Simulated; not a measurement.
## Stability of a relaxed cell of LaMg$_{3}$

Atoms and cell were relaxed at zero pressure (-0.2 % in volume from the start). The relaxed cell:

```xyz
4
Lattice="0.0000 3.7515 3.7515 3.7515 0.0000 3.7515 3.7515 3.7515 0.0000" Properties=species:S:1:pos:R:3 pbc="T T T"
La    0.0000    0.0000    0.0000
Mg    3.7515    3.7515    3.7515
Mg    1.8758    1.8758    1.8758
Mg    5.6273    5.6273    5.6273
```

Space group Fm-3m (No. 225); conventional cell a = 7.503 Å, b = 7.503 Å, c = 7.503 Å, α = 90.00°, β = 90.00°, γ = 90.00°.

All energies were calculated with an electronic-structure code (r2SCAN; 500 eV; 8×8×8 Γ-centred mesh; fermi-dirac occupations of width 0.100 eV). Spin: none; no U, no spin-orbit coupling.

Where does it lie against the elements?

-0.151 eV an atom at 0 K against the elements' lowest computed crystals and the free molecules of gases, with no empirical correction.

Does it lie on the convex hull?

Among the phases that we computed and relaxed alike, the lowest mixture with other formulas is 50 % Mg + 50 % LaMg (shares of atoms). The cell lies 88 meV an atom below it, so this formula doesn't split. No lower structure of the same formula is in the table beyond the error of 20 meV, so it is stable at this level.

The start was: a database entry at a slightly scaled volume.

Caveats: differences under 20 meV an atom lie within the error of meshes and cutoff; the relaxation keeps the start's symmetry, so a distorted cell may lie lower.

Run time: the run behind this (4 atoms in its input) took 30 s of wall time on 2 threads of Arm Neoverse V2, with a peak memory of 0.78 GiB. The command was `dft run input.yaml --threads 2 --pin off --max-ram 3584MiB --backend cpu --events-out ev --progress --plain --runs-dir out`. The host was shared with other jobs. The program was a development build.
